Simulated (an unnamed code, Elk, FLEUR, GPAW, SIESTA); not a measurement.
Li2Se: programs and potentials compared

```xyz
3
Lattice="0.0000 3.0025 3.0025 3.0025 0.0000 3.0025 3.0025 3.0025 0.0000" Properties=species:S:1:pos:R:3 pbc="T T T"
Se    0.0000    0.0000    0.0000
Li    4.5038    4.5038    4.5038
Li    1.5012    1.5012    1.5012
```

Alike in all runs: task band structure; functional PBEsol; k mesh 8 × 8 × 8; occupations fermi-dirac, width 0.05 eV; no spin polarisation; no spin-orbit coupling. Pressure is positive in compression and, in plane waves, holds the error of the finite cutoff, which the unnamed code's Pulay term estimates and takes out. Gaps are the smaller of the mesh's and the band path's.

| program and potentials | plane-wave cutoff (eV) | notes | band gap (eV) | pressure (GPa) |
| --- | --- | --- | --- | --- |
| Elk, all-electron APW+lo | - | - | 2.85 | - |
| unnamed code, PAW datasets made for the crystal | 160 | 2.67 valence electrons an atom on average | 2.84 | -1.01 |
| FLEUR, all-electron, FLAPW | - | - | 2.84 | - |
| SIESTA, files PseudoDojo sr-pbesol-0.4.1-standard, DZP (energy shift 0.003 Ry; two zetas on semicore shells) | - | atomic basis; 7.33 valence electrons an atom on average | 2.99 | -0.48 |
| unnamed code, all-electron LAPW, scalar-relativistic | - | - | 2.84 | -1.00 |
| GPAW, PAW data sets generated for this functional | 800 | 2.67 valence electrons an atom on average | 2.84 | -0.86 |

The band gap spans 2.84 (GPAW, PAW data sets generated for this functional) to 2.99 eV (SIESTA, files PseudoDojo sr-pbesol-0.4.1-standard, DZP (energy shift 0.003 Ry; two zetas on semicore shells)), with all-electron results at 2.84 to 2.85. The pressure spans -1.01 (unnamed code, PAW datasets made for the crystal) to -0.48 GPa (SIESTA, files PseudoDojo sr-pbesol-0.4.1-standard, DZP (energy shift 0.003 Ry; two zetas on semicore shells)), with all-electron results at -1.00. Spin-orbit coupling, left out here, moves the band edges of heavy atoms. Rows in atomic bases carry the error of their basis and grid, which can be large.

The functional is the same throughout but for its coding, so the spread measures potentials, basis and numerics; runs on potential files found faulty are left out.

Wall time of the runs with 3 atoms in the input: PBEsol band structure in the unnamed code (2 runs), 2.3 to 2.8 s each on 2 threads. The times give a sense of scale. The hosts were shared, and the unnamed code was a development build.
